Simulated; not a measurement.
Wires are cut from relaxed bulk CaF2 (Fm-3m, 13.27 Å³/atom, gap on the mesh 7.25 eV); atoms and period are relaxed, and energies count from that bulk.

The calculation used an electronic-structure code, DFT PBEsol, scalar-relativistic, plane waves, PAW.

Settings: cutoff 420 eV, Γ-centred mesh 1×1×4 on the computed 18-atom cell, Gaussian smearing of 0.05 eV; no spin polarisation.

Start ([111] wire, 18 host atoms a period):

```
CELL_PARAMETERS angstrom
13.40000 0.00000 0.00000
0.00000 13.10000 0.00000
0.00000 0.00000 9.38904
ATOMIC_POSITIONS crystal
Ca 0.58258 0.50000 0.00000
F 0.41742 0.50000 0.58333
F 0.50000 0.35370 0.41667
Ca 0.41742 0.50000 0.33333
F 0.58258 0.50000 0.25000
F 0.66515 0.35370 0.08333
F 0.50000 0.64630 0.41667
F 0.33485 0.35370 0.75000
Ca 0.33485 0.35370 0.00000
Ca 0.66515 0.35370 0.33333
Ca 0.50000 0.64630 0.66667
F 0.50000 0.35370 0.91667
F 0.41742 0.50000 0.08333
Ca 0.50000 0.35370 0.66667
F 0.33485 0.35370 0.25000
F 0.66515 0.35370 0.58333
F 0.50000 0.64630 0.91667
F 0.58258 0.50000 0.75000
```

Q: Relax it.

A: The free energy falls by 242 meV/atom. It ends far from its start (an atom moved by over half a bond, or the period changed much).

| Property | Result |
| --- | --- |
| excess energy (eV per host atom) | 0.371 |
| line energy (eV/Å) | 0.885 |
| period (Å) | 7.540 |
| gap on the mesh (eV) | 6.40 |

Relaxed structure:
```xyz
18
Lattice="13.4000 0.0000 0.0000 0.0000 13.1000 0.0000 0.0000 0.0000 7.5399" Properties=species:S:1:pos:R:3 pbc="T T T"
Ca    8.1331    6.8712    0.1184
F     5.4496    6.3401    4.5598
F     6.0752    4.4556    2.5153
Ca    5.2669    6.8712    2.3949
F     7.5515    6.6584    2.3347
F     9.7207    5.6691    0.9541
F     5.6685    8.8063    3.3101
F     5.0700    3.5902    6.0833
Ca    5.0857    4.5047    0.4595
Ca    8.3143    4.5047    2.0538
Ca    6.7000    8.0928    5.0266
F     7.3248    4.4556    7.5378
F     5.8485    6.6584    0.1786
Ca    6.7000    4.5167    5.0266
F     3.6793    5.6691    1.5592
F     8.3300    3.5902    3.9699
F     7.7315    8.8063    6.7431
F     7.9504    6.3401    5.4934
```

Each run keeps its start's symmetry and one magnetic start, so lower states can exist.

The run took 5.2 min on 4 threads of Arm Neoverse V2 (shared host), peak memory 2 GiB.